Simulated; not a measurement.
**YSi$_{2}$, a database entry at a rescaled volume**

```xyz
3
Lattice="3.8015 0.0000 0.0000 -1.9008 3.2922 0.0000 0.0000 0.0000 4.1092" Properties=species:S:1:pos:R:3 pbc="T T T"
Y     0.0000    0.0000    0.0000
Si   -0.0002    2.1949    2.0546
Si    1.9006    1.0973    2.0546
```

The numbers come from plane-wave PAW DFT: PBE, no spin polarisation, 420 eV, 10×10×8 Γ-centred k points, fermi-dirac occupations (width 0.1 eV). Nothing was relaxed.

Task: Is there a gap?

Result: It is a metal, with about 1.8 states/eV a cell as the mean within 0.25 eV of the Fermi level, mostly Y d (38 %), Si p (38 %) and Si s (13 %).

Task: Is the cell too large or too small?

Result: The pressure is 15.9 GPa (compression positive), so with the atoms held at these fractions the cell would first expand. The principal stresses 3.3, 22.2, 22.2 GPa differ, so its shape would change too.

Task: How is the charge shared?

Result: Bader charges in e: Y +1.45, Si -0.73. In the mean Y gives up most and Si takes most.

Task: Is it stable against the elements?

Result: -0.38 eV an atom against the elements' usual phases (free molecules for gases, crystals otherwise, with no correction for O₂ or N₂), so it is bound against them; other compounds may still compete. Relaxing would lower it.

Origin: a database entry at a rescaled volume. Caveats: atoms or cell far from equilibrium.

Time and hardware: the run behind this (3 atoms in its input) took 19 s on one thread (processor not recorded). The program was a development build.
